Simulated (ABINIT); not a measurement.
# MnPt (P4/mmm) in ABINIT: reference runs

Aim: a first look at MnPt with PBEsol, on the cell as given.

All numbers are computed with ABINIT 10.8.3 (patched build); they aren't measurements. Logs are shortened: lines on timing, memory, paths and dates and some standing lists are left out, and cuts for length are marked. The log counts tension as positive stress, the text compression.

## 1. The crystal as given

The structure is tetragonal, space group P4/mmm (No. 123). The conventional cell has a = 2.830 Å, b = 2.830 Å, c = 3.660 Å, α = 90.00°, β = 90.00°, γ = 90.00°. Around Pt (site symmetry 4/mmm) lie 8 Mn at 2.71 Å and 4 Pt at 2.83 Å. Around Mn (site symmetry 4/mmm) lie 8 Pt at 2.71 Å and 4 Mn at 2.83 Å.

## 2. Single point, PBEsol, collinear spin, ferromagnetic start

File run.abi:

```
# Pseudopotentials
pp_dirpath "./"
pseudos "Pt.GGA_PBE-JTH.xml, Mn.GGA_PBE-JTH.xml"

# Structure
acell 3*1.0
rprim
     5.3479249327     0.0000000000     0.0000000000
     0.0000000000     5.3479249327     0.0000000000
     0.0000000000     0.0000000000     6.9163976161
ntypat 2
znucl 78 25
natom 2
typat 1 2
xred
     0.5000000000     0.5000000000     0.5000000000
     0.0000000000     0.0000000000     0.0000000000

# Plane-wave basis
ecut 707.496042 eV
pawecutdg 48.0
pawxcdev 0

# k points
kptopt 1
ngkpt 9 9 7
nshiftk 1
shiftk 0.0 0.0 0.0

# Exchange and correlation
ixc -116133

# Bands and occupations
nband 18
occopt 3
tsmear 0.05 eV

# Spin
nsppol 2
spinat
     0.0000000000     0.0000000000     0.0000000000
     0.0000000000     0.0000000000     4.0000000000

# SCF cycle
nstep 100
tolvrs 1.0e-9

# Output
iomode 3
prtwf 0
prteig 0
prtebands 0
enunit 1
prtden 1
prtvha 1
prtvclmb 1
prtpot 1
```

Potentials or basis: JTH PAW PBE v2.0.

The run is started by

```console
> abinit run.abi > log 2>&1
```

run.abo:

```text
.Version 10.8.3 of ABINIT
 Symmetries : space group P4/m m m (#123); Bravais tP (primitive tetrag.)
================================================================================
 Values of the parameters that define the memory need of the present run
     intxc =       0    ionmov =       0      iscf =      17    lmnmax =      18
     lnmax =       6     mgfft =      32  mpssoang =       3    mqgrid =    3001
     natom =       2  nloc_mem =       2    nspden =       2   nspinor =       1
    nsppol =       2      nsym =      16    n1xccc =       1    ntypat =       2
    occopt =       3   xclevel =       2
       mpw =        1272          nfft =       23328          nkpt =          60
 PAW method is used; the additional fine FFT grid is defined by:
   mgfftf=        45    nfftf =     58320
================================================================================
================================================================================

--------------------------------------------------------------------------------
------------- Echo of variables that govern the present computation ------------
--------------------------------------------------------------------------------
 -outvars: echo values of preprocessed input variables --------
            acell      1.0000000000E+00  1.0000000000E+00  1.0000000000E+00 Bohr
              amu      1.95080000E+02  5.49380500E+01
             ecut      2.60000000E+01 Hartree
           enunit           1
                       outvar_i_n : Printing only first  50 k-points.
              ixc     -116133
                       outvar_i_n : Printing only first  50 k-points.
         kptrlatt        9    0    0      0    9    0      0    0    7
          kptrlen      4.81313244E+01
            natom           2
            nband          18
            ngfft          27      27      32
          ngfftdg          36      36      45
             nkpt          60
           nspden           2
           nsppol           2
            nstep         100
             nsym          16
           ntypat           2
                       prtocc : prtvol=0, do not print more k-points.
                       1.000000  1.000000  1.000000  1.000000  1.000000  1.000000
                       1.000000  1.000000  1.000000  1.000000  1.000000  1.000000
                       1.000000  0.000000  0.000000  0.000000  0.000000  0.000000
                       1.000000  1.000000  1.000000  1.000000  1.000000  1.000000
                       1.000000  1.000000  1.000000  1.000000  1.000000  1.000000
                       1.000000  0.000000  0.000000  0.000000  0.000000  0.000000
[... 142 lines left out ...]
                       1.000000  1.000000  1.000000  1.000000  1.000000  1.000000
                       0.000000  0.000000  0.000000  0.000000  0.000000  0.000000
                       prtocc : prtvol=0, do not print more k-points.
           occopt           3
        pawecutdg      4.80000000E+01 Hartree
         pawxcdev           0
        prtebands           0
           prteig           0
           prtpot           1
         prtvclmb           1
           prtvha           1
            prtwf           0
            rprim      5.3479249327E+00  0.0000000000E+00  0.0000000000E+00
                       0.0000000000E+00  5.3479249327E+00  0.0000000000E+00
                       0.0000000000E+00  0.0000000000E+00  6.9163976161E+00
          spgroup         123
           spinat      0.0000000000E+00  0.0000000000E+00  0.0000000000E+00
                       0.0000000000E+00  0.0000000000E+00  4.0000000000E+00
           tolvrs      1.00000000E-09
           tsmear      1.83746611E-03 Hartree
            typat      1  2
           useylm           1
                       outvars : Printing only first  50 k-points.
           xangst      1.4149999990E+00  1.4149999990E+00  1.8299999988E+00
                       0.0000000000E+00  0.0000000000E+00  0.0000000000E+00
            xcart      2.6739624663E+00  2.6739624663E+00  3.4581988080E+00
                       0.0000000000E+00  0.0000000000E+00  0.0000000000E+00
             xred      5.0000000000E-01  5.0000000000E-01  5.0000000000E-01
                       0.0000000000E+00  0.0000000000E+00  0.0000000000E+00
            znucl       78.00000   25.00000

================================================================================

 chkinp: Checking input parameters for consistency.

================================================================================
== DATASET  1 ==================================================================

--- !DatasetInfo
iteration_state: {dtset: 1, }
dimensions: {natom: 2, nkpt: 60, mband: 18, nsppol: 2, nspinor: 1, nspden: 2, mpw: 1272, }
cutoff_energies: {ecut:  26.0, pawecutdg:  48.0, }
electrons: {nelect:   2.50000000E+01, charge:   0.00000000E+00, occopt:   3.00000000E+00, tsmear:   1.83746611E-03, }
meta: {optdriver: 0, ionmov: 0, optcell: 0, iscf: 17, paral_kgb: 0, }
...

 Real(R)+Recip(G) space primitive vectors, cartesian coordinates (Bohr,Bohr^-1):
 R(1)=  5.3479249  0.0000000  0.0000000  G(1)=  0.1869884  0.0000000  0.0000000
 R(2)=  0.0000000  5.3479249  0.0000000  G(2)=  0.0000000  0.1869884  0.0000000
 R(3)=  0.0000000  0.0000000  6.9163976  G(3)=  0.0000000  0.0000000  0.1445839
 Unit cell volume ucvol=  1.9781105E+02 bohr^3
 Angles (23,13,12)=  9.00000000E+01  9.00000000E+01  9.00000000E+01 degrees

 Coarse grid specifications (used for wave-functions):

 getcut: wavevector=  0.0000  0.0000  0.0000  ngfft=  27  27  32
         ecut(hartree)=     26.000   => boxcut(ratio)=   2.01566
[... 55 lines left out ...]
 ETOT 21  -131.83262182140    -3.143E-09 8.438E-04 3.368E-07 8.811E-06 3.609E+00
 ETOT 22  -131.83262182110     2.993E-10 6.409E-04 2.384E-08 2.066E-05 3.609E+00
 ETOT 23  -131.83262182141    -3.072E-10 3.907E-04 2.341E-08 1.249E-05 3.609E+00
 ETOT 24  -131.83262182137     3.340E-11 4.233E-04 1.340E-09 1.004E-05 3.609E+00
 ETOT 25  -131.83262182139    -1.612E-11 1.735E-04 1.346E-09 2.445E-06 3.609E+00
 ETOT 26  -131.83262182139    -9.379E-13 2.540E-04 6.311E-11 2.096E-06 3.609E+00

 At SCF step   26       nres2   =  6.31E-11 < tolvrs=  1.00E-09 =>converged.

 Cartesian components of stress tensor (hartree/bohr^3)
  sigma(1 1)=  6.51116815E-05  sigma(3 2)=  0.00000000E+00
  sigma(2 2)=  6.51116815E-05  sigma(3 1)=  0.00000000E+00
  sigma(3 3)=  2.06758897E-04  sigma(2 1)=  0.00000000E+00

--- !ResultsGS
iteration_state: {dtset: 1, }
comment   : Summary of ground state results
lattice_vectors:
- [  5.3479249,   0.0000000,   0.0000000, ]
- [  0.0000000,   5.3479249,   0.0000000, ]
- [  0.0000000,   0.0000000,   6.9163976, ]
lattice_lengths: [   5.34792,    5.34792,    6.91640, ]
lattice_angles: [ 90.000,  90.000,  90.000, ] # degrees, (23, 13, 12)
lattice_volume:   1.9781105E+02
convergence: {deltae: -9.379E-13, res2:  6.311E-11, residm:  2.540E-04, diffor: null, }
etotal    :  -1.31832622E+02
entropy   :   0.00000000E+00
fermie    :   3.09295345E-01
cartesian_stress_tensor: # hartree/bohr^3
- [  6.51116815E-05,   0.00000000E+00,   0.00000000E+00, ]
- [  0.00000000E+00,   6.51116815E-05,   0.00000000E+00, ]
- [  0.00000000E+00,   0.00000000E+00,   2.06758897E-04, ]
pressure_GPa:  -3.3048E+00
xred      :
- [  5.0000E-01,   5.0000E-01,   5.0000E-01, Pt]
- [  0.0000E+00,   0.0000E+00,   0.0000E+00, Mn]
cartesian_forces: # hartree/bohr
- [ -0.00000000E+00,  -0.00000000E+00,  -0.00000000E+00, ]
- [ -0.00000000E+00,  -0.00000000E+00,  -0.00000000E+00, ]
force_length_stats: {min:   0.00000000E+00, max:   0.00000000E+00, mean:   0.00000000E+00, }
...

 Integrated electronic and magnetization densities in atomic spheres:
 ------------------------------------------------------------------------------------------------------------
 Radius=ratsph(iatom), smearing ratsm=  0.0000. Diff(up-dn)=approximate z local magnetic moment.
    Atom    Radius    up_density   dn_density  Total(up+dn)  Diff(up-dn)
    1 Pt   2.51622     4.498428     4.148352      8.646780     0.350075
    2 Mn   2.11192     8.350877     4.741623     13.092499     3.609254
 ------------------------------------------------------------------------------------------------------------
  Sum:                12.849304     8.889975     21.739279     3.959330
 Total magnetization (from the atomic spheres):                3.959330
 Total magnetization (exact up - dn):                          4.146832

================================================================================

 ----iterations are completed or convergence reached----

 Mean square residual over all n,k,spin=   16.179E-08; max=  25.402E-05
 reduced coordinates (array xred) for    2 atoms
       0.500000000000      0.500000000000      0.500000000000
       0.000000000000      0.000000000000      0.000000000000
 rms dE/dt=  0.0000E+00; max dE/dt=  0.0000E+00; dE/dt below (all hartree)
    1       0.000000000000      0.000000000000      0.000000000000
    2       0.000000000000      0.000000000000      0.000000000000

 cartesian coordinates (angstrom) at end:
    1      1.41499999904245     1.41499999904245     1.82999999875048
    2      0.00000000000000     0.00000000000000     0.00000000000000

 cartesian forces (hartree/bohr) at end:
    1     -0.00000000000000    -0.00000000000000    -0.00000000000000
    2     -0.00000000000000    -0.00000000000000    -0.00000000000000
 frms,max,avg= 0.0000000E+00 0.0000000E+00   0.000E+00  0.000E+00  0.000E+00 h/b

 cartesian forces (eV/Angstrom) at end:
    1     -0.00000000000000    -0.00000000000000    -0.00000000000000
    2     -0.00000000000000    -0.00000000000000    -0.00000000000000
 frms,max,avg= 0.0000000E+00 0.0000000E+00   0.000E+00  0.000E+00  0.000E+00 e/A
 length scales=  1.000000000000  1.000000000000  1.000000000000 bohr
              =  0.529177210544  0.529177210544  0.529177210544 angstroms
 Fermi (or HOMO) energy (eV) =   8.41636   Average Vxc (eV)= -12.18984
 Eigenvalues (   eV  ) for nkpt=  60  k points, SPIN UP:
 kpt#   1, nband= 18, wtk=  0.00176, kpt=  0.0000  0.0000  0.0000 (reduced coord)
 -72.31426  -41.13622  -41.13622  -41.13553   -0.96118    2.36504    2.54192    5.13971
   5.13971    5.81971    6.44662    7.10593    7.99581    8.33195    8.33195   11.28061
  18.64414   18.91820
 prteigrs : prtvol=0 or 1, do not print more k-points.

 Eigenvalues (   eV  ) for nkpt=  60  k points, SPIN DOWN:
 kpt#   1, nband= 18, wtk=  0.00176, kpt=  0.0000  0.0000  0.0000 (reduced coord)
 -68.30036  -37.22058  -37.18420  -37.18420   -0.57338    3.07236    3.09178    6.10081
   6.10081    7.36377    8.85999   10.05593   10.94441   11.05329   11.05329   11.76439
  19.48051   19.48966
 prteigrs : prtvol=0 or 1, do not print more k-points.

--- !EnergyTerms
iteration_state     : {dtset: 1, }
comment             : Components of total free energy in Hartree
kinetic             :  2.04272553071744E+01
hartree             :  2.65763969123856E+01
xc                  : -6.54962321780995E+00
Ewald energy        : -9.96213018048359E+01
psp_core            :  7.80212337279289E+00
local_psp           : -7.49252310354455E+01
PAW spherical_terms : -5.54179166708089E+00
internal            : -1.31832172132819E+02
'-kT*entropy'       : -4.47848322239739E-04
total_energy        : -1.31832619981142E+02
total_energy_eV     : -3.58734834212648E+03
...

--- !EnergyTermsDC
iteration_state     : {dtset: 1, }
comment             : '"Double-counting" decomposition of free energy'
band_energy         : -1.05546788294589E+01
Ewald energy        : -9.96213018048359E+01
psp_core            :  7.80212337279289E+00
xc_dc               : -2.49775970136236E+01
PAW spherical_terms : -4.48071969794343E+00
internal            : -1.31832173973069E+02
'-kT*entropy'       : -4.47848322239739E-04
total_energy_dc     : -1.31832621821391E+02
total_energy_dc_eV  : -3.58734839220222E+03
...

--- !EnergyTermsWithPAWCore
iteration_state     : {dtset: 1, }
comment             : 'Components of total free energy, including PAW core contributions'
Total energy        : -1.95662244359615E+04
Total energy DC     : -1.95662244378018E+04
Total energy (eV)   : -5.32424090502501E+05
Total energy DC (eV): -5.32424090552576E+05
...

 Cartesian components of stress tensor (hartree/bohr^3)
  sigma(1 1)=  6.51116815E-05  sigma(3 2)=  0.00000000E+00
  sigma(2 2)=  6.51116815E-05  sigma(3 1)=  0.00000000E+00
  sigma(3 3)=  2.06758897E-04  sigma(2 1)=  0.00000000E+00

-Cartesian components of stress tensor (GPa)         [Pressure= -3.3048E+00 GPa]
- sigma(1 1)=  1.91565181E+00  sigma(3 2)=  0.00000000E+00
- sigma(2 2)=  1.91565181E+00  sigma(3 1)=  0.00000000E+00
- sigma(3 3)=  6.08305677E+00  sigma(2 1)=  0.00000000E+00

== END DATASET(S) ==============================================================
================================================================================

 -outvars: echo values of variables after computation  --------
            acell      1.0000000000E+00  1.0000000000E+00  1.0000000000E+00 Bohr
           etotal     -1.3183262182E+02
            fcart     -0.0000000000E+00 -0.0000000000E+00 -0.0000000000E+00
                      -0.0000000000E+00 -0.0000000000E+00 -0.0000000000E+00
            rprim      5.3479249327E+00  0.0000000000E+00  0.0000000000E+00
                       0.0000000000E+00  5.3479249327E+00  0.0000000000E+00
                       0.0000000000E+00  0.0000000000E+00  6.9163976161E+00
           strten      6.5111681501E-05  6.5111681501E-05  2.0675889700E-04
                       0.0000000000E+00  0.0000000000E+00  0.0000000000E+00
           xangst      1.4149999990E+00  1.4149999990E+00  1.8299999988E+00
                       0.0000000000E+00  0.0000000000E+00  0.0000000000E+00
             xred      5.0000000000E-01  5.0000000000E-01  5.0000000000E-01
                       0.0000000000E+00  0.0000000000E+00  0.0000000000E+00
 Calculation completed.
```

Wall time 2.6 min (1 thread of Arm Neoverse V2, shared host); peak memory 0.21 GiB.

What came out:

```
Free energy                                           : -3587.3484 eV
Pressure                                              : -3.3 GPa
Band gap on the k mesh                                : none (metal or under the smearing width)
Net moment                                            : 4.15 μB per cell
Site moments                                          : Pt +0.35; Mn +3.61 μB
Valence electrons inside the program's atomic spheres : Pt 8.65; Mn 13.09
```

Levels at points of the mesh, in eV from the Fermi level:
Spin up:
| k point | band 12 | band 13 | band 14 | band 15 | band 16 | band 17 | band 18 |
| --- | --- | --- | --- | --- | --- | --- | --- |
| (0.00, 0.00, 0.00) | -1.31 | -0.42 | -0.08 | -0.08 | 2.86 | 10.23 | 10.50 |
Spin down:
```csv
k point,band 6,band 7,band 8,band 9,band 10,band 11,band 12,band 13,band 14,band 15
"(0.00, 0.00, 0.00)",-5.34,-5.32,-2.32,-2.32,-1.05,0.44,1.64,2.53,2.64,2.64
```

Caveat: the PAW data sets were made with another functional, which shifts forces and pressure a little.
